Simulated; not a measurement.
Runs of the program on Al. The structure is hexagonal, space group P6_3/mmc (No. 194). Conventional cell: a = 2.812 Å, b = 2.812 Å, c = 4.867 Å, α = 90.00°, β = 90.00°, γ = 120.00°. Al (site symmetry -6m2) is surrounded by 12 Al at 2.81 to 2.93 Å. This isn't the form of Al at room conditions, which is fcc.

| task | level | cutoff (eV) | pressure (GPa) | V0 of scaled cells (Å³/atom) | B0 (GPa) |
| --- | --- | --- | --- | --- | --- |
| band structure | PBEsol | 138 | -1.3 | - | - |
| band structure | LDA | 139 | -3.0 | - | - |
| equation of state | PBEsol | - | - | 16.38 | (c) |
| equation of state | r2SCAN | - | - | (b) | 88 |
| equation of state | LDA | - | - | 16.01 | (a) |

Alike in all rows: potentials or basis all-electron LAPW, scalar-relativistic; no spin polarisation; cell as given; k mesh 11 × 11 × 6; smearing fermi-dirac 0.05 eV; basis error allowed 0.001 eV/atom.

Problem. Estimate the missing entries.

Solution. (a) 81; (b) 16.12; (c) 80.

Caveats: the cell was scaled at fixed shape and fractional positions, which overstates the stiffness of a crystal with free parameters, most of all of layers and chains (some runs).

Not every run made on this cell is shown here.

Wall-clock times with 2 atoms in the input: PBEsol band structure, 4.6 s; LDA band structure, 4.7 s; PBEsol equation of state, 28 s; LDA equation of state, 30 s; r2SCAN equation of state, 36 s. They ran on one thread of Intel Xeon at 2.7 GHz. Each time covers all that its run computed. The hosts were shared, and the program was a development build.
